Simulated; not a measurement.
# Ta₂Si at several levels of theory

One geometry, relaxed with PBE, and single points on it; plane waves with PAW potentials, scalar-relativistic unless the row names spin-orbit coupling. No spin polarisation. Meshes are on the primitive cell of 6 atoms. Gaps are the least over mesh and band path; pressure is positive in compression. Smearing is Gaussian, 0.10 eV.

```xyz
6
Lattice="-3.0963 3.0963 2.5413 3.0963 -3.0963 2.5413 3.0963 3.0963 -2.5413" Properties=species:S:1:pos:R:3 pbc="T T T"
Ta    2.0850    1.0114    2.5413
Ta   -1.0114    2.0850    2.5413
Ta    1.0114    2.0850    0.0000
Ta    4.1077    1.0114    0.0000
Si    0.0000    0.0000    1.2706
Si    0.0000    0.0000    3.8119
```

```csv
level,cutoff (eV),k mesh,gap (eV),pressure (GPa),rough cost with bands (core-min)
PBE,420,10×10×10,0,0.0,2.5
```

Problem. What do r2SCAN, PBE with spin-orbit coupling, LDA give on the same cell?

Solution.
| level | cutoff (eV) | k mesh | gap (eV) | pressure (GPa) | rough cost with bands (core-min) |
| --- | --- | --- | --- | --- | --- |
| r2SCAN | 500 | 10×10×10 | 0 | -3.2 | 3 |
| PBE with spin-orbit coupling | 420 | 10×10×10 | 0 | -0.1 | 4 |
| LDA | 420 | 10×10×10 | 0 | -10.1 | 2.4 |

Spin-orbit coupling is left out except in a row that names it, which matters for the bands of heavy elements.

Hardware used for the timed runs behind this: one thread of Intel Xeon Platinum 8375C (Ice Lake). The hosts were shared with other jobs. The program was a development build.
